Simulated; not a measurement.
Zincblende GaSb, relaxed with r2SCAN. The symmetry is F-43m (No. 216, cubic); a = 6.132 Å in the conventional setting, 28.82 Å³ an atom. Around Ga lie 4 Sb at 2.66 Å; around Sb lie 4 Ga at 2.66 Å.

The questions ask for values computed with an electronic-structure code on this geometry. Non-magnetic throughout.

Given (8×8×8 mesh): r2SCAN gives a direct gap of 0.41 eV at Γ.

(1) Estimate the gap with LDA on 8×8×8.

(2) What does PBE give for the gap (8×8×8 mesh)?

(3) Estimate the gap with HSE06+SOC on 4×4×4.

(4) What do these levels agree on?

(5) How do these values compare with experiment?

Results:

(1) With LDA the gap closes, the bands meeting at Γ.

(2) PBE gives a gap of zero: filled and empty bands touch at Γ.

(3) With HSE06+SOC the gap is 0.59 eV and direct, at Γ. The gap differs by +0.18 eV from r2SCAN's.

(4) The levels disagree on the kind of gap: direct with r2SCAN, HSE06, HSE06+SOC; zero gap with LDA, PBE.

(5)
Comparison with experiment:
- Gap, measured 0.812 eV (direct): r2SCAN 0.41 (-0.40), LDA no gap, PBE no gap, HSE06+SOC 0.59 (-0.22), PBE+SOC no gap, HSE06 0.77 (-0.04) eV. Source: 0.812 eV (direct gap at T -> 0 K, Eg(0) from Varshni fit to temperature-dependent PL (eq. 3); 0 K; temperature-dependent photoluminescence, Varshni extrapolation; Varshni extrapolation to 0 K of literature PL data; PL emission may be excitonic rather than the true gap; quoted in “Excitonic Photoluminescence properties of nanocrystalline GaSb and Ga0.62In0.38Sb embedded in silica films”, 2002, arxiv:cond-mat/0204296).
Measured gaps include zero-point and thermal shifts, optical ones also the exciton binding, and spin-orbit coupling, which only the levels marked +SOC hold. Reports marked as nanostructured, strained, doped, implanted or mixed samples, and transport gaps, were set aside.

The meshes of the hybrids are coarse, so their gaps aren't converged to the digits shown.

Run times: 8 timed runs behind this (inputs of 2 atoms) took 1.2 to 80 s of wall time each (median 4.8 s), on 4 threads of Arm Neoverse V1. For example: LDA single point, 1.2 s; PBE band structure, 1.7 s; PBE relaxation, 2.7 s; r2SCAN single point, 3.2 s; r2SCAN relaxation, 6.6 s; HSE06 single point, 49 s. Launch command: `dft run input.yaml --threads 4 --pin off --max-ram 7372MiB --backend cpu --events-out ev --progress --plain --runs-dir out`. The times give a sense of scale, and aren't a controlled comparison. The hosts were shared, so the times are rough. The program was a development build.
